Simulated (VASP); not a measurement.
A run of VASP 6.6.1 is set up as follows.

File INCAR:

```
SYSTEM = VO2
PREC = Accurate ; ENCUT = 800
EDIFF = 1E-6 ; ISMEAR = 0
SIGMA = 0.05 ; LREAL = .FALSE.
LASPH = .TRUE. ; NELM = 100
ALGO = Normal ; ISIF = 2
LWAVE = .FALSE. ; LCHARG = .FALSE.
ISPIN = 2 ; MAGMOM = 2.17 -1.33 0 0 0 0
LORBIT = 11 ; LMAXMIX = 4
GGA = PE ; LHYPERFINE = .TRUE.
```

File VO2.cif:

```cif
data_VO2
_cell_length_a 5.02415000
_cell_length_b 3.06719400
_cell_length_c 5.04802259
_cell_angle_alpha 90.00000000
_cell_angle_beta 107.91627999
_cell_angle_gamma 90.00000000
_space_group_name_H-M_alt 'C2/m'
_space_group_name_Hall '-C 2y'
_space_group_IT_number 12
loop_
_space_group_symop_operation_xyz
'x,y,z'
'-x,-y,-z'
'-x,y,-z'
'x,-y,z'
'x+1/2,y+1/2,z'
'-x+1/2,-y+1/2,-z'
'-x+1/2,y+1/2,-z'
'x+1/2,-y+1/2,z'
loop_
_atom_site_label
_atom_site_type_symbol
_atom_site_symmetry_multiplicity
_atom_site_Wyckoff_symbol
_atom_site_fract_x
_atom_site_fract_y
_atom_site_fract_z
_atom_site_occupancy
V1 V 2 a 0.0000000000 0.0000000000 0.0000000000 1
O1 O 4 i 0.2616710000 0.0000000000 0.7989200000 1
```

KPOINTS

```
Automatic mesh
0
Monkhorst
  5 7 5
  0 0 0
```

POSCAR

```
V  O 
 1.0000000000000000
     5.0241499999999997    0.0000000000000000    0.0000000000000000
     0.0000000000000000    3.0671940000000002    0.0000000000000000
    -1.5529079992470327    0.0000000000000000    4.8032289988116217
 V   O  
   2   4
Cartesian
  0.0000000000000000  0.0000000000000000  0.0000000000000000
  2.5120749999999998  1.5335970000000001  0.0000000000000000
  0.0740250958915608  0.0000000000000000  3.8373957117305806
  3.3972169048614065  0.0000000000000000  0.9658332870810411
  2.5861000958915601  1.5335970000000001  3.8373957117305806
  0.8851419048614063  1.5335970000000001  0.9658332870810411
```

Potentials or basis: VASP PAW PBE potentials, release 64 (V_sv, O).

Launch:

```bash
$ ase convert -i cif -o vasp VO2.cif POSCAR
$ cat potpaw_PBE.64/V_sv/POTCAR potpaw_PBE.64/O/POTCAR > POTCAR
$ mpirun -np 1 vasp_std > vasp.out
```

(1) Estimate the pressure.

(2) Estimate the site moments.

Answers

(1) -6.6 GPa.

(2) V +1.04, +1.03; O -0.04 μB.

Run time: the VASP run behind this (6 atoms in its input) needed 7.9 min (wall time) on one MPI rank of Intel Xeon Platinum 8259CL (Skylake/Cascade Lake). The host was shared with other jobs, which can slow a run.
